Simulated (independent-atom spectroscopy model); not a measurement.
Peak areas are calculated for a homogeneous solid (computed cross sections, dipole angular factors, TPP-2M paths, tabulated binding energies of the elements, no chemical shifts). The TPP-2M gap parameter is set to 0, which shortens the paths if the solid is an insulator. At this photon energy non-dipole terms are ignored and TPP-2M is extrapolated. Listed are full shells bound by more than 14 eV, with kinetic energy above 150 eV and area above 1 % of the strongest (a doublet is listed only if both partners pass the cuts on binding and kinetic energy, and then whole if its stronger partner passes 1 %); Auger lines and the 2s levels of N, O and F are left out, and shallow levels are bands in real solids. Conditions: photon energy 5414.7 eV, 54.7° between source and analyser; density 3.277 g/cm³.

Q: Every element of the compound shows at least one peak. Which elements are present, and in what ratio?

```csv
binding energy (eV),relative intensity
18.0,1.2
77.5,3.4
79.8,2.4
161.3,7.9
172.4,4.4
200.0,2.9
202.0,1.5
232.3,4.8
270.0,11.3
453.8,2.0
460.2,1.1
560.9,4.4
726.6,18.2
740.5,13.1
1003.0,34.5
1071.0,18.9
1211.0,17.4
2822.0,100.0
4966.0,10.1
```

In this model the signal per atom, relative to the largest, is 0.965 for the peak at 2822.0, 1.00 for the peak at 1003.0, 0.584 for the peak at 4966.0.

A: Cs₂TiCl₆. Assignments: 18.0 Cl 3s, 77.5 Cs 4d5/2, 79.8 Cs 4d3/2, 161.3 Cs 4p3/2, 172.4 Cs 4p1/2, 200.0 Cl 2p3/2, 202.0 Cl 2p1/2, 232.3 Cs 4s, 270.0 Cl 2s, 453.8 Ti 2p3/2, 460.2 Ti 2p1/2, 560.9 Ti 2s, 726.6 Cs 3d5/2, 740.5 Cs 3d3/2, 1003.0 Cs 3p3/2, 1071.0 Cs 3p1/2, 1211.0 Cs 3s, 2822.0 Cl 1s, 4966.0 Ti 1s. Intensity over signal per atom gives Cl 100.0/0.965 ≈ 100, Cs 34.5/1.00 ≈ 35, Ti 10.1/0.584 ≈ 17, in the ratio 6 : 2 : 1.
